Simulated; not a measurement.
# ¹⁷O NMR of the central transition in CeSiO₄

Cell: an entry of the Crystallography Open Database (COD), ions relaxed with PBE at fixed cell.

```cif
data_CeSiO4
_symmetry_space_group_name_H-M 'I4_1/amd:1'
_symmetry_Int_Tables_number 141
_cell_length_a 6.9564
_cell_length_b 6.9564
_cell_length_c 6.1953
_cell_angle_alpha 90.000
_cell_angle_beta 90.000
_cell_angle_gamma 90.000
loop_
_atom_site_label
_atom_site_type_symbol
_atom_site_symmetry_multiplicity
_atom_site_Wyckoff_symbol
_atom_site_fract_x
_atom_site_fract_y
_atom_site_fract_z
Ce Ce 4 a 0.0000 0.5000 0.2500
Si Si 4 b 0.5000 0.0000 0.2500
O O 16 h 0.5000 0.3194 0.8312
```

One atom of each set is listed; the run and its k-mesh use a cell of 12 atoms with edges of 5.81, 5.81, 5.81 Å.

The numbers come from a DFT calculation (PBE, plane waves and PAW, scalar-relativistic, 420 eV cutoff, Γ-centred 5×5×5 k-points, Fermi–Dirac smearing 0.02 eV).

¹⁷O has I = 5/2 and Q = -25.58 mb (Pyykkö 2018); at 16.4 T its Larmor frequency is ν₀ = 94.7 MHz. Only the quadrupole interaction is simulated: positions count from each site's isotropic chemical shift, and J coupling is left out, as are shift anisotropy and dipolar coupling, which fast spinning averages.

Task: What does the ¹⁷O spectrum (fast magic-angle spinning) show for each site?

Result: 

```
site                          first shell  C_Q (MHz)     η  P_Q (MHz)  δ_QIS (ppm)  breadth (kHz)
   O  1 Si at 1.63 Å, 2 Ce at 2.28–2.41 Å      -2.59  0.54       2.71        -4.93           1.08
```

δ_QIS = −(ν_Q²/30ν₀²)[I(I+1) − 3/4](1 + η²/3) × 10⁶ ppm with ν_Q = 3|C_Q|/[2I(2I−1)]; it falls as 1/B₀² in ppm, and the breadth as 1/B₀ in kHz.

At O V_zz points along its shortest bond, to Si (within 3°).

At this cell the PBE pressure is 7 GPa, so with PBE the cell would grow if it were relaxed. Without spin–orbit coupling the gradients at and beside Ce can be off by some per cent, at some sites by more.

Run time: a run of the calculation behind this (12 atoms in its input) took 30 s (wall time) on one thread of Arm Neoverse V2. Command: `dft run input.yaml --threads 1 --pin off --max-ram 2560MiB --backend cpu --events-out ev --progress --plain --runs-dir out`. The host was shared, so the time is rough. The program was a development build.
